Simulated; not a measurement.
**NaF: vacancy hop by nudged elastic band**

The command:

```bash
dft run input.yaml --threads 4 --pin off --max-ram 8192MiB --backend cpu --events-out ev --progress --plain --runs-dir out
```

The input file (plane waves):

```yaml
crystal:
  lattice:
    - [0.0, 4.7048416, 4.7048416]
    - [4.7048416, 0.0, 4.7048416]
    - [4.7048416, 4.7048416, 0.0]
  atoms:
    - { symbol: F, position: [0.25263664, 0.24783116, 0.24884899] }
    - { symbol: Na, position: [0.0020652, 0.00680957, 0.49803875] }
    - { symbol: F, position: [0.2463414, 0.25091798, 0.75676938] }
    - { symbol: Na, position: [0.00333457, 0.49873583, -0.00110064] }
    - { symbol: F, position: [0.24537454, 0.7519195, 0.2545764] }
    - { symbol: Na, position: [0.00301042, 0.5026185, 0.49906961] }
    - { symbol: F, position: [0.25061994, 0.749833, 0.74863573] }
    - { symbol: Na, position: [0.50445044, -0.00153401, -0.0003647] }
    - { symbol: F, position: [0.74799375, 0.25438277, 0.24730432] }
    - { symbol: Na, position: [0.50240852, -0.00066738, 0.49827187] }
    - { symbol: F, position: [0.74772013, 0.24916049, 0.75213752] }
    - { symbol: Na, position: [0.49521312, 0.5040454, 0.00519146] }
    - { symbol: F, position: [0.74540131, 0.75840526, 0.24504865] }
    - { symbol: Na, position: [0.49711433, 0.50478968, 0.49262709] }
    - { symbol: F, position: [0.74693639, 0.75379571, 0.74924186] }
kpoints:
  mp_grid: { grid: [3, 3, 3] }
magnetization:
  spin_polarized: false
scf:
  occupations: { method: fermi_dirac, width: 0.05 }
hamiltonian:
  pseudopotentials: { kind: paw }
  xc: pbesol
basis:
  ecutwfc: 420
neb:
  images: 3
  relax_end_points: true
  climbing: true
  f_tol: 0.05
  max_iterations: 40
  order_check: false
  final_atoms:
    - { symbol: F, position: [0.25263664, 0.24783116, 0.24884899] }
    - { symbol: Na, position: [0.0020652, 0.00680957, 0.49803875] }
    - { symbol: F, position: [0.2463414, 0.25091798, 0.75676938] }
    - { symbol: Na, position: [0.00333457, 0.49873583, -0.00110064] }
    - { symbol: F, position: [0.24537454, 0.7519195, 0.2545764] }
    - { symbol: Na, position: [0.00301042, 0.5026185, 0.49906961] }
    - { symbol: F, position: [0.25061994, 0.749833, 0.74863573] }
    - { symbol: Na, position: [0.50445044, -0.00153401, -0.0003647] }
    - { symbol: F, position: [0.74799375, 0.25438277, 0.24730432] }
    - { symbol: Na, position: [0.50240852, -0.00066738, 0.49827187] }
    - { symbol: F, position: [0.74772013, 0.24916049, 0.75213752] }
    - { symbol: Na, position: [0.00104847, 0.9998116, -0.0018525] }
    - { symbol: F, position: [0.74540131, 0.75840526, 0.24504865] }
    - { symbol: Na, position: [0.49711433, 0.50478968, 0.49262709] }
    - { symbol: F, position: [0.74693639, 0.75379571, 0.74924186] }
```

Origin of the cell: a database entry, scaled a little.

The cell is 2×2×2 cells of NaF with one Na taken out; atom 12 (Na) hops into the empty site, 3.29 Å away before the end points are relaxed. All atoms were shaken by about 0.02 Å first.

Output (shortened):

```
Warning: neb: disabling space-group detection — the band's intermediate images generally break the endpoint symmetry, so no spatial operation reduces the k-mesh or symmetrises the density, ex […]
Pseudopotentials: kind: paw
Pseudopotential: F, paw, valence charge 7, recommended cutoff 420 eV (normal), F.paw
Pseudopotential: Na, paw, valence charge 9, recommended cutoff 420 eV (normal), Na.paw
Functional definition: PBEsol
  exchange = pbesol_x
  correlation = pbesol_c
parallel-image band execution: 3 concurrent image workers
NEB image 0
Crystal: 15 atoms, lattice volume = 208.288 Å³
Basis set: ecut = 420 eV, 4015 PW (Γ), exchange–correlation on 90×90×90 points (8 copies of the dense FFT grid, shifted against one another)
Bands: 75, of which v1, the nominal top of the filled ones, is band 60 counted from 1 (59 counted from 0)
Symmetry: 1 space group operations
k-points: 14 of 27 (time reversal used)
[… 6 lines left out …]
Initial density: superposition of atomic densities (neutral atoms: chi_scale 0, normalization atom), corrected by the library's trained network
Functional: x = pbesol(κ = 0.804, μ = 0.123457), c = pbesol(β = 0.046)
SCF iter   1: F=—  HF=-16749.125356 eV  Δρ=1.75e-2  dr2=4.67e-1  defer=71
SCF iter   2: F=—  HF=-16749.002605 eV  Δρ=7.23e-3  dr2=5.92e-2  defer=137
SCF iter   3: F=—  HF=-16749.020790 eV  Δρ=3.56e-3  dr2=2.37e-2  defer=137
[… 4 lines left out …]
SCF iter   8: F=—  HF=-16749.018238 eV  Δρ=2.59e-5  dr2=1.50e-6  defer=137
SCF iter   9: F=—  HF=-16749.018238 eV  Δρ=1.33e-5  dr2=3.82e-7  defer=137
SCF iter  10: F=-16749.018238 eV  HF=-16749.018238 eV  Δρ=6.21e-6  dr2=9.43e-8
NEB iter   1: max|band force component| = 3.001e0 eV/Å  barrier→ = 1.9182 eV  barrier← = 1.9182 eV  Δτ_max = 0.1110 Å  (65 SCF iters)
NEB iter   2: max|band force component| = 1.874e0 eV/Å  barrier→ = 1.2269 eV  barrier← = 1.2269 eV  Δτ_max = 0.1308 Å  (32 SCF iters)
NEB iter   3: max|band force component| = 4.765e-1 eV/Å  barrier→ = 0.7518 eV  barrier← = 0.7519 eV  CI = image 2  Δτ_max = 0.0500 Å  (50 SCF iters)
NEB iter   4: max|band force component| = 1.423e-1 eV/Å  barrier→ = 0.6892 eV  barrier← = 0.6892 eV  CI = image 2  Δτ_max = 0.0240 Å  (34 SCF iters)
NEB iter   5: max|band force component| = 1.511e-2 eV/Å  barrier→ = 0.6820 eV  barrier← = 0.6820 eV  CI = image 2  Δτ_max = 0.0000 Å  (27 SCF iters)
--- NEB band (5 images, 5 band iterations, 208 SCF iterations, 48 more in tests of the images' electronic states and relaxations of end points) ---
  forward barrier  = 0.681985 eV
  backward barrier = 0.682023 eV
  lagrangian_above_aufbau_ev (what the smearing adds, to first order; not taken off the barriers): saddle image -0.085693 eV, end points -0.089318 and -0.089362 eV
  climbing image's point = of an order that was not read
  energies are F+E_penalty+E_count in eV, relative to image 0
  image     s (Å)  Δ vs image 0  max|band force component| (eV/Å)
      0    0.0000      0.000000                                 —
      1    0.8920      0.319433                          1.359e-2
  *   2    1.7838      0.681985                          1.511e-2
      3    2.6772      0.318376                          1.363e-2
      4    3.5708     -0.000038                                 —
```

The converged band:

```tsv
image	path over all atoms (Å)	ΔF (eV)	Na x	y	z (Å)
0	0.00	0.000	2.36	2.35	4.71
1	0.89	0.319	2.92	1.79	4.71
2	1.78	0.682	3.53	1.17	4.71
3	2.68	0.318	4.16	0.55	4.71
4	3.57	0.000	4.71	-0.01	4.71
```

Relaxed start, forces in eV/Å:

```xyz
15
Lattice="0.000 4.705 4.705 4.705 0.000 4.705 4.705 4.705 0.000" Properties=species:S:1:pos:R:3:forces:R:3 pbc="T T T" image=0
F     2.361    2.348    2.359   -0.001    0.000    0.001
Na    2.360    2.348    0.008    0.002   -0.001   -0.001
F     4.712    4.700    2.487    0.000    0.001   -0.003
Na    2.358   -0.005    2.358    0.002    0.001    0.001
F     4.714    2.476    4.710   -0.002   -0.005    0.004
Na    4.713    2.347    2.359   -0.001    0.000   -0.002
F     6.937    4.700    4.712    0.006    0.000    0.000
Na    0.007    2.350    2.360    0.002   -0.004   -0.001
F     2.489    4.699    4.712   -0.005    0.002   -0.001
Na    2.359    4.701    2.361    0.001   -0.002   -0.002
F     4.713    6.924    4.711    0.000    0.004    0.000
Na    2.363    2.346    4.712   -0.003    0.000   -0.002
F     4.712    4.700    6.936    0.000    0.001    0.005
Na    4.713    4.700    4.712    0.000    0.001   -0.001
F     7.065    7.052    7.064    0.000    0.002    0.001
```

Highest image (2), forces in eV/Å:

```xyz
15
Lattice="0.000 4.705 4.705 4.705 0.000 4.705 4.705 4.705 0.000" Properties=species:S:1:pos:R:3:forces:R:3 pbc="T T T" image=2
F     2.452    2.254    2.406    0.015   -0.015    0.011
Na    2.415    2.291    0.007    0.003   -0.004    0.000
F     4.617    4.794    2.312   -0.015    0.015   -0.011
Na    2.260   -0.104    2.222   -0.007   -0.007    0.009
F     4.973    2.609    4.711   -0.002   -0.002    0.000
Na    4.810    2.446    2.222    0.007    0.007    0.009
F     6.801    4.438    4.712    0.002    0.002    0.000
Na    0.105    2.447    2.497    0.008    0.007   -0.009
F     2.446    4.787    4.712    0.012    0.012    0.000
Na    2.260    4.601    2.497   -0.008   -0.008   -0.009
F     4.624    6.965    4.712   -0.012   -0.012    0.000
Na    3.535    1.171    4.713    0.000    0.000    0.001
F     4.618    4.793    7.111   -0.015    0.015    0.011
Na    4.654    4.757    4.712   -0.004    0.004    0.000
F     7.157    6.959    7.017    0.015   -0.015   -0.011
```

Relaxed end, forces in eV/Å:

```xyz
15
Lattice="0.000 4.705 4.705 4.705 0.000 4.705 4.705 4.705 0.000" Properties=species:S:1:pos:R:3:forces:R:3 pbc="T T T" image=4
F     2.357    2.347    2.233    0.000    0.000    0.000
Na    2.357    2.347    0.007    0.000    0.000    0.000
F     4.709    4.700    2.360    0.000    0.000    0.000
Na    2.357   -0.005    2.360    0.000    0.000    0.000
F     4.836    2.347    4.712    0.000    0.000    0.000
Na    4.710    2.347    2.359    0.000    0.000    0.001
F     7.062    4.573    4.712    0.000    0.000    0.000
Na    0.005    2.347    2.360    0.000    0.000    0.000
F     2.357    4.827    4.712    0.000    0.000    0.000
Na    2.357    4.700    2.360    0.000    0.000    0.000
F     4.582    7.052    4.712    0.000    0.000    0.000
Na    4.709   -0.005    4.712    0.000    0.000    0.000
F     4.709    4.700    7.065    0.000    0.000    0.000
Na    4.709    4.699    4.712    0.001    0.000    0.000
F     7.062    7.052    7.192    0.000    0.000    0.000
```

Barrier of this path: 0.68 eV forwards, 0.68 eV backwards, after 5 band iterations.

Caveats: no moments, though an odd count or open d shells may carry them; the k mesh is coarse if the cell is a metal; a small cell with a neutral vacancy and no spin, whose shape can make like sites unlike; the cell is held at a rescaled volume, and strain moves barriers; the hop was drawn among near neighbours and need not be the easiest path; few images and a loose tolerance, and neither the top nor the ends were tested for their order.

The run took 3 min on 4 threads of Arm Neoverse V1, with other jobs on the host, peak memory 1.2 GiB, from the program's own first density.
